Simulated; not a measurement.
**119Sn Mössbauer parameters in Sr₃SnO**

Cell: an entry of the Crystallography Open Database (COD), whose atoms a relaxation with PBE at fixed cell left in place.

```
Sr Sn O
1.0
     5.12000    0.00000    0.00000
     0.00000    5.12000    0.00000
     0.00000    0.00000    5.12000
Sr Sn O
3 1 1
Direct
  0.00000 0.50000 0.50000
  0.50000 0.00000 0.50000
  0.50000 0.50000 0.00000
  0.00000 0.00000 0.00000
  0.50000 0.50000 0.50000
```

Sites (sets of like atoms) are named by element and the number of their first atom in this list.

Level of theory: DFT, PBE, plane waves and PAW, scalar-relativistic, 420 eV cutoff, Γ-centred 9×9×9 k-points, Fermi–Dirac smearing 0.05 eV.

Isomer shifts (against SnO₂) follow from the electron density at the nucleus, δ = α(ρ − ρ₀), with α = 0.099 mm s⁻¹ a₀³ and ρ₀ = 183191.44 a₀⁻³ from a line fitted to 8 measured compounds at this level of theory (rms miss 0.12 mm/s). ΔE_Q = ½eQV_zz(1 + η²/3)^½ with Q = -0.132 b for the 23.9 keV state.

Q: Where do the absorption lines lie?

A: Sn (1 atom a cell): δ = 1.71, |ΔE_Q| = 0.00 mm/s, a single line at 1.71 mm/s.

Timing: the run behind this (5 atoms in its input) took 7.6 s of wall time on 4 threads of Intel Xeon Platinum 8259CL (Skylake/Cascade Lake), with a peak memory of 0.6 GiB. The host was shared, and the program was a development build.
